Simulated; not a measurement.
Al2O3 (Pnnm), frozen normal mode

Theory: DFT r2SCAN, scalar-relativistic, plane waves, PAW. The runs took a 500 eV cutoff, a Γ-centred 6×4×8 mesh and Gaussian smearing (0.05 eV). No spin polarisation. Energies are free energies at this smearing, counted from the undisturbed cell; pressure is positive in compression.

Zero of the scan (relaxed at this level; this form isn't the usual structure):

```
Al O
1.0
     4.62895    0.00000    0.00000
     0.00000    9.60880    0.00000
     0.00000    0.00000    2.99543
Al O
4 6
Direct
  0.41496 0.33080 0.50000
  0.58504 0.66920 0.50000
  0.91496 0.16920 0.00000
  0.08504 0.83080 0.00000
  0.73265 0.22260 0.50000
  0.00000 0.00000 0.00000
  0.76735 0.72260 0.00000
  0.23265 0.27740 0.00000
  0.26735 0.77740 0.50000
  0.50000 0.50000 0.50000
```

A zone-centre mode of this cell is frozen in: each atom moves by x times its row below, so x is the largest displacement.
```
atom ux uy uz
 Al1   0.287   0.573  0.000
 Al2   0.287   0.573  0.000
 Al3   0.287  -0.573  0.000
 Al4   0.287  -0.573  0.000
  O5  -0.185  -0.553  0.000
  O6  -0.597  -0.803  0.000
  O7  -0.185   0.553  0.000
  O8  -0.185   0.553  0.000
  O9  -0.185  -0.553  0.000
 O10  -0.597   0.803  0.000
```

Task: Over the sampled range (-0.3000 to 0.2625), is the undisturbed cell the lowest point?

Result: Yes, every other sampled point lies higher. The harmonic wavenumber of this mode is 322 cm⁻¹ (no LO–TO term).

Task: Does the gap on the k-mesh survive along the scan?

Result: It is 4.12 eV in the undisturbed cell and stays between 3.57 and 4.12 eV.

The scan:

```
  x (Å)  ΔE (meV/cell)
-0.3000         1718.0
-0.1500          423.5
 0.0000            0.0
 0.0375           26.4
 0.0750          105.5
 0.1125          237.8
 0.1875          663.4
 0.2250          958.2
 0.2625         1309.2
```

Cost: 9 of the runs behind this (r2SCAN single point; inputs of 10 atoms) needed 21 to 33 s of wall time each (median 27 s), on 2 threads of Intel Xeon Platinum 8259CL (Skylake/Cascade Lake) or Intel Xeon Platinum 8488C (Sapphire Rapids). Launch command: `dft run input.yaml --threads 2 --pin off --max-ram 5120MiB --backend cpu --events-out ev --progress --plain --runs-dir out`. The hosts were shared, and the program was a development build.
